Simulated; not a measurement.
## SnTe: the effect of target pressure

Crystal: SnTe.

```
Te Sn
1.0
     0.00000    3.61115    3.61115
     3.61115    0.00000    3.61115
     3.61115    3.61115    0.00000
Te Sn
1 1
Direct
  0.25000 0.25000 0.25000
  0.00000 0.00000 0.00000
```

Measurements of this composition are mostly on another form, of space group No. 225.

Alike in all runs:

```yaml
Program: an electronic-structure code
Task: relaxation of cell and atoms
Functional: PBEsol
Potentials_or_basis: built-in PAW
Cutoff: "420 eV (not typed: the program's choice for these potentials)"
k_mesh: 7 × 7 × 7
Occupations: fermi-dirac, width 0.05 eV
Spin: no spin polarisation
```

Each run relaxes the cell or the atoms first.

| target pressure | relaxed volume (Å³/atom) |
| --- | --- |
| 0 GPa | 44.43 |
| 2 GPa | 41.54 |
| 5 GPa | 38.46 |
| 10 GPa | 35.01 |
| 20 GPa | 30.76 |
| 30 GPa | ? |

**Question.** What does the run with target pressure 30 GPa give?

**Answer.** Relaxed volume 28.01 Å³/atom.

Worked out: In Murnaghan's law V^(-B') rises as a straight line in P. The other rows fit best with B' = 3.5, V0 = 44.42 Å³/atom and B0 = 27 GPa, which gives 28.17 Å³/atom at 30 GPa, against the run's 28.01.

Caveats: the plane-wave basis is chosen anew once the cell has moved, so the energies of steps on either side of that aren't comparable; the PAW data sets come from PBE, with cores solved anew for the run's functional, which leaves a small shift of forces and pressure; the volume moved by over 15 % (some runs).

Time and hardware: 6 timed runs behind this (PBEsol cell relaxation; inputs of 2 atoms) needed 13 to 27 s of wall time each (median 18 s), on 2 threads of Intel Xeon Platinum 8488C (Sapphire Rapids). Launch command: `dft run input.yaml --threads 2 --pin off --max-ram 5632MiB --backend cpu --events-out ev --progress --plain --runs-dir out`. The hosts were shared with other jobs. The program was a development build.
